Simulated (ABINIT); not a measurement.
**ZrO2 in ABINIT: the effect of potentials**

Crystal: ZrO2.

```xyz
3
Lattice="0.0000 2.5451 2.5451 2.5451 0.0000 2.5451 2.5451 2.5451 0.0000" Properties=species:S:1:pos:R:3 pbc="T T T"
Zr    0.0000    0.0000    0.0000
O     3.8176    3.8176    3.8176
O     1.2725    1.2725    1.2725
```

Measurements of this composition are mostly on another form, of space group No. 14.

Alike in all runs:

```yaml
Program: ABINIT 10.8.3 (patched build)
Task: single point
Functional: PBE
k_mesh: 9 × 9 × 9
Occupations: fermi-dirac, width 0.05 eV
Spin: no spin polarisation
```

Q: One run gave: pressure 4.4 GPa. Which potentials did it use?
A. SPMS NC PBE v1.0
B. Unnamed-code PAW PBE default generated set, frozen core
C. PseudoDojo NC SR PBE v0.5 stringent
D. PseudoDojo NC SR PBE v0.4.1 standard
E. PseudoDojo NC SR PBE v0.4 stringent

A: A.

| potentials | cutoff | pressure (GPa) |
| --- | --- | --- |
| PseudoDojo NC SR PBE v0.4.1 standard | 1143 eV | 3.3 |
| PseudoDojo NC SR PBE v0.4 stringent | 1252 eV | 3.5 |
| PseudoDojo NC SR PBE v0.5 standard | 1143 eV | 3.3 |
| PseudoDojo NC SR PBE v0.5 stringent | 1252 eV | 3.5 |
| SG15 NC PBE v1.2 | 1143 eV | 3.5 |
| unnamed-code NC PBE | 1252 eV | 3.6 |
| SPMS NC PBE v1.0 | 1088 eV | 4.4 |
| JTH PAW PBE v2.0 | 626 eV | 3.1 |
| unnamed-code PAW PBE default generated set, frozen core | 435 eV | 3.3 |

Caveats: the atomic spheres overlap (some runs).

Run times: 9 timed runs behind this (PBE single point; inputs of 3 atoms) took 23 to 74 s of wall time each (median 52 s), on one thread of Arm Neoverse V2. Launch command: `abinit run.abi > log 2>&1`. The hosts were shared with other jobs, which can slow a run.
